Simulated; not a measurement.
SnAu (Yuanjiangite):

```xyz
4
Lattice="4.3140 0.0000 0.0000 -2.1570 3.7360 0.0000 0.0000 0.0000 5.5120" Properties=species:S:1:pos:R:3 pbc="T T T"
Au    0.0000    0.0000    2.7560
Au    0.0000    0.0000    0.0000
Sn    2.1570    1.2453    4.1340
Sn    0.0000    2.4907    1.3780
```

| Property | Result |
| --- | --- |
| Program | unnamed code |
| Task | relaxation of cell and atoms |
| Functional | RPBE |
| Dispersion | D4 |
| Potentials or basis | built-in PAW |
| Cutoff | 420 eV (not typed: the program's choice for these potentials) |
| k mesh | 7 × 7 × 5 |
| Occupations | fermi-dirac, width 0.05 eV |
| Spin | no spin polarisation |

At the start: volume 22.21 Å³/atom.

Where does the relaxation end?

It ends after 5 steps and the volume is 22.76 Å³/atom (+2.5 %); space group P6_3/mmc (No. 194, to 0.05 Å).

The path:
```
step  energy change (eV)  largest force (eV/Å)  volume (Å³)
   1              0.0000                0.0000        88.84
   2             -0.0003                0.0000        93.79
   3             -0.0224                0.0000        91.27
   4             -0.0226                0.0000        91.03
   5             -0.0235                0.0000        91.03
```

Final structure:
```
CELL_PARAMETERS angstrom
4.32066 0.00000 0.00000
-2.16033 3.74181 0.00000
0.00000 0.00000 5.63074
ATOMIC_POSITIONS crystal
Au 0.00000 0.00000 0.50000
Au 0.00000 0.00000 0.00000
Sn 0.66667 0.33333 0.75000
Sn 0.33333 0.66667 0.25000
```

Caveat: the plane-wave basis is chosen anew once the cell has moved, so the energies of steps on either side of that aren't comparable; pairwise dispersion overbinds metals, which lowers pressure and volume; the PAW data sets come from PBE, with cores solved anew for the run's functional, which leaves a small shift of forces and pressure.

The RPBE+D4 cell relaxation behind this (4 atoms in its input) needed 8.8 s on 2 threads of AMD EPYC 7R43 (Zen 3), with a peak memory of 0.46 GiB. Launch command: `dft run input.yaml --threads 2 --pin off --max-ram 5632MiB --backend cpu --events-out ev --progress --plain --runs-dir out`. The host was shared, so the time is rough. The program was a development build.
